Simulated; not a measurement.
Write the native input for the program that does the following.

```yaml
Task: relaxation of cell and atoms
Functional: PBEsol
Potentials_or_basis: built-in PAW
Cutoff: "420 eV (not typed: the program's choice for these potentials)"
k_mesh: 11 × 11 × 4
Occupations: fermi-dirac, width 0.05 eV
Spin: no spin polarisation
Target_pressure: 5 GPa
Target_pressure_GPa: 5
```

The system is Cu3Ge.

```
Ge Cu
1.0
     2.72837    0.00000    0.00000
    -1.36419    2.36284    0.00000
     0.00000    0.00000    8.26948
Ge Cu
1 3
Direct
  0.00000 0.00000 0.00000
  0.66667 0.33333 0.25769
  0.66667 0.33333 0.74231
  0.00000 0.00000 0.50000
```

The cell comes from a database or a generator and needn't be the stable form of this composition.

These files were run (other wordings do the same):

input.yaml

```yaml
crystal:
  lattice:
    - [2.7283738311, 0.0, 0.0]
    - [-1.3641869156, 2.3628410488, 0.0]
    - [0.0, 0.0, 8.269485]
  atoms:
    - { symbol: Ge, position: [0.0, 0.0, 0.0] }
    - { symbol: Cu, position: [0.6666666667, 0.3333333333, 0.257692] }
    - { symbol: Cu, position: [0.6666666667, 0.3333333333, 0.742308] }
    - { symbol: Cu, position: [0.0, 0.0, 0.5] }
hamiltonian:
  xc: pbesol
  pseudopotentials: { kind: paw }
kpoints:
  mp_grid: { grid: [11, 11, 4] }
scf:
  occupations: { method: fermi_dirac, width: 0.05 }
output:
  forces: true
  stress: true
  eigenvalues: true
relax:
  f_tol: 0.01
  max_steps: 40
  cell: { stress_tol: 0.05, p_target: 5.0 }
```

Potentials or basis: built-in PAW.

Run with:

```console
$ dft run input.yaml --threads 2 --pin off --max-ram 5632MiB --backend cpu --events-out ev --progress --plain --runs-dir out
```

Results of the run:

```yaml
Relaxed_volume: 12.30 Å³/atom
Relaxed_cell: a = 2.663 Å, b = 2.663 Å, c = 8.010 Å, α = 90.00°, β = 90.00°, γ = 120.00°
Space_group_after_relaxing_to_0.05_Å: P-6m2 (No. 187)
Energy_change_on_relaxing_the_enthalpy_is_what_falls: -4.7 meV/atom
Ionic_steps: 6
Pressure_after_relaxing: 5.0 GPa
Band_gap_on_the_k_mesh: none (metal or under the smearing width)
```

Caveat: the plane-wave basis is chosen anew once the cell has moved, so the energies of steps on either side of that aren't comparable; the PAW data sets come from PBE, with cores solved anew for the run's functional, which leaves a small shift of forces and pressure.

Run time: 34 s on 2 threads of Arm Neoverse V2, on a shared host, peak memory 0.38 GiB.
